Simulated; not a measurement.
Runs of the program on ZrS2. Symmetry: P-3m1, No. 164, trigonal system. The conventional cell has a = 3.691 Å, b = 3.691 Å, c = 6.041 Å, α = 90.00°, β = 90.00°, γ = 120.00°. Around Zr (site symmetry -3m) lie 6 S at 2.57 Å. S (site symmetry 3m) is surrounded by 3 Zr at 2.57 Å. The cell is a database's computed one.

```tsv
task	level	potentials or basis	spin	U	cell	k mesh	cutoff (eV)	smearing	hubbard projectors	double counting	points for each segment of the path	broadening	other keys	gap on the mesh (eV)	pressure (GPa)	largest force (eV/Å)
relaxation of cell and atoms	PBEsol+D4+U	built-in PAW	collinear, ferromagnetic start	Zr d U_eff = 2.0 eV	relaxed from: cell strained at random at fixed volume	6 × 6 × 4	420	fermi-dirac 0.1 eV	ortho-atomic (the default)	fll (the default)	-	-	hamiltonian.hubbard = {"sites": [{"species": "Zr", "l": "d", "u_eff": 	-	0.0	-
electric field gradients	r2SCAN-EpsX	built-in PAW	off	-	as given	5 × 5 × 3	500	methfessel-paxton 0.025 eV	-	-	-	-	-	(a)	(c)	0.11
band structure	PBE0+D4+U	built-in PAW	off	Zr d U_eff = 3.0 eV	as given	5 × 5 × 3	420	cold 0.05 eV	ortho-atomic (the default)	fll (the default)	4	-	hamiltonian.hubbard = {"sites": [{"species": "Zr", "l": "d", "u_eff": 	(b)	-2.1	0.17
single point	r2SCAN+rVV10	built-in PAW	SOC, no magnetisation	-	as given	8 × 8 × 5	500	fixed	-	-	-	-	-	1.34	-0.8	0.02
optical spectrum	RPBE+D3(BJ)	JTH PAW	off	-	as given	8 × 8 × 5	990	gaussian 0.1 eV	-	-	-	0.1 eV	-	1.11	-	-
```

Task: Fill in the values left out.

Result: (a) 2.21; (b) 2.92; (c) -0.4.

Caveats: odd divisions of the mesh miss points on the zone boundary, where band edges often lie, so the gap on the mesh can be too wide (some runs); the PAW data sets were made with another functional, which shifts forces and pressure a little (some runs); the thresholds are loose for stress (some runs); the starting moments weren't kept (some runs); the k mesh misses the band edges, so the gap on the mesh is wider than the one along the path (some runs); the potentials were made for another functional, which shifts forces and pressure (some runs); spectra need much finer meshes, so this one isn't converged (some runs).

A k mesh can miss the band edges, and rows without SOC leave out spin-orbit coupling on Zr.

Runs at the PBE level aren't shown here.

Run times: 5 timed runs behind this (inputs of 3 atoms) took 31 s to 3 min of wall time each (median 63 s), on 2 threads of Arm Neoverse V2. Among them: PBEsol+D4 cell relaxation, 40 s; PBE0+D4 band structure, 3 min. Each time covers all that its run computed. The hosts were shared, so the times are rough. The program was a development build.
